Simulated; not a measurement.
A sound run on Pd (P63/mmc), volume scaled by 0.72, no spin polarisation (DFT, PBE, PAW with the program's default frozen-core files, scalar-relativistic):

```yaml
crystal:
  lattice:
    - [2.4949459498, 0.0, 0.0]
    - [-1.2474729749, 2.1606865736, 0.0]
    - [0.0, 0.0, 4.1487886123]
  atoms:
    - { symbol: Pd, position: [0.6666666667, 0.3333333333, 0.75] }
    - { symbol: Pd, position: [0.3333333333, 0.6666666667, 0.25] }
kpoints:
  mp_grid: { grid: [14, 14, 7] }
scf:
  occupations: { method: fermi_dirac, width: 0.05 }
  lower_state_search: "off"
hamiltonian:
  xc: pbe
  pseudopotentials: { kind: paw }
output:
  forces: true
  stress: true
  eigenvalues: true
```

It converged in 6 iterations. The run has no spin polarisation. Pressure 125.36 GPa.

The input is then changed, output keys apart:

```diff
-  occupations: { method: fermi_dirac, width: 0.05 }
+  occupations: { method: tetrahedron }
```

Question: How does the run end?

Answer: The run converged. Free energy -13943.2766 eV against -13943.2861 eV (not comparable, since the functional, the files or the filling changed), cell moment 0.00 μB, pressure 125.20 GPa.
```
Warning: output.forces, output.stress, relax.cell or npt_langevin: where a Kohn–Sham band that disperses or a degenerate level is filled in part under the method tetrahedron, the forces or the stress that this run publishes need not agree with its energy (scf.occupations.method in the input reference, under Limitations); prefer a smearing scheme for the forces or the stress
Engine: dft
Pseudopotentials: kind: paw
Pseudopotential: Pd, paw, valence charge 18, recommended cutoff 420 eV (normal), Pd.paw
Functional definition: PBE
  parameter kappa = 0.804
  parameter beta = 0.06672455060314922
  exchange = pbe_x(kappa = kappa, mu = beta*pi^2/3)
  correlation = pbe_c(beta = beta)
Crystal: 2 atoms, lattice volume = 22.365 Å³
Basis set: ecut = 420 eV, 415 PW (Γ), exchange–correlation on 36×36×60 points (8 copies of the dense FFT grid, shifted against one another)
Bands: 22, of which v1, the nominal top of the filled ones, is band 18 counted from 1 (17 counted from 0)
Symmetry: 24 space group operations
Space group: P63/mmc (ITA 194), of the structure as read, at distance tolerance 2.8e-5 Å
k-points: 96 of 1372
Non-local potential: Pd, projectors of the file, l = 0: 2, l = 1: 2, l = 2: 2, l = 3: 1
PAW form: soft (Blöchl's): semilocal exchange-correlation on the pseudo side does not see the compensation charge
PAW one-centre angular grid: Pd, 590 points (default); XC on 64 Gauss nodes
[...]
  E_smearing   = -0.000233  (= −TS)
  E_closure    = -0.000000  (closes the sum)
  Σ components = -13943.276646   (vs F -13943.276646, Δ=0.00e0)
--- Forces (eV/Å), atoms counted from 1 ---
  atom   1  Pd     0.00000000    -0.00000000    -0.00000000
  atom   2  Pd    -0.00000000     0.00000000     0.00000000
  max |Σ_I F_I| component: 1.39e-17 eV/Å
--- Stress (GPa, compression-positive) ---
      125.258439      -0.000000      -0.000000
        0.000000     125.258439       0.000000
       -0.000000       0.000000     125.079604
  P = ⅓ Tr σ = 125.1988 GPa (1251.988 kbar)
--- Band table (eV; the first three rows and the last of 96) ---
  k-point 0: bands = ["-56.7940", "-56.6212", "-22.9727", "-22.1008", "-22.1008", "-21.9677", "-21.9677", "-21.9294", "18.9237", "20.5219", "23.8049", "24.1045", "24.1045", "24.6817", "24.6817", "25.7428", "25.7428", "28.0079", "28.0079", "28.6512", "37.9867", "45.2412"]
  k-point 1: bands = ["-56.7855", "-56.6299", "-22.9229", "-22.0943", "-22.0943", "-21.9831", "-21.9744", "-21.9744", "19.1569", "20.5916", "23.7258", "24.0399", "24.0399", "24.5890", "24.5890", "25.9596", "25.9596", "27.8383", "27.9819", "27.9819", "39.0345", "44.7827"]
  k-point 2: bands = ["-56.7618", "-56.6541", "-22.7825", "-22.1324", "-22.0759", "-22.0759", "-21.9930", "-21.9930", "19.7881", "20.7587", "23.5727", "23.9586", "23.9586", "24.3682", "24.3682", "26.1515", "26.4654", "26.4654", "27.8518", "27.8518", "41.3815", "44.3342"]
  k-point 95: bands = ["-56.5599", "-56.5568", "-22.8407", "-22.8263", "-22.6480", "-22.5883", "-22.1595", "-22.1438", "21.8392", "22.0439", "22.6428", "22.8306", "23.9887", "24.1714", "25.4812", "25.7790", "28.0487", "28.1976", "36.4093", "36.4612", "39.2506", "39.8708"]
```

Of two timed runs behind this (inputs of 2 atoms), the shorter took 1.7 s of wall time and the longer 1.8 s, on one thread of Arm Neoverse V2. Launch command: `dft run input.yaml --threads 1 --pin off --max-ram 3072MiB --backend cpu --events-out ev --progress --plain --runs-dir out`. The hosts were shared with other jobs. The program was a development build.
